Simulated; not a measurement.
# BAs with vanadium replacing B: what each run costs

BAs with vanadium replacing B, cell charge +1. Cell: 54 atoms, space group F-43m, a = 10.134 Å, b = 10.134 Å, c = 10.134 Å, α = 60.00°, β = 60.00°, γ = 60.00°.

All runs are DFT with the program on 4 threads of Arm Neoverse V2 (aarch64; 8 cores open to the job, memory cap 10.0 GiB, no GPU), a shared host.

(1) Rank the runs by wall time, shortest first.
A. single point, PBE, collinear spin, 420 eV, 2×2×2 k-points, smearing 0.01 eV
B. relaxation of the ions, PBE, collinear spin, 420 eV, 2×2×2 k-points, smearing 0.01 eV
C. single point at relaxed positions, PBE+U, collinear spin, 420 eV, 2×2×2 k-points, smearing 0.01 eV

Results:

(1) A (66 s, 4.2 GiB), C (96 s, 4.5 GiB), B (3.3 min, 4.7 GiB).
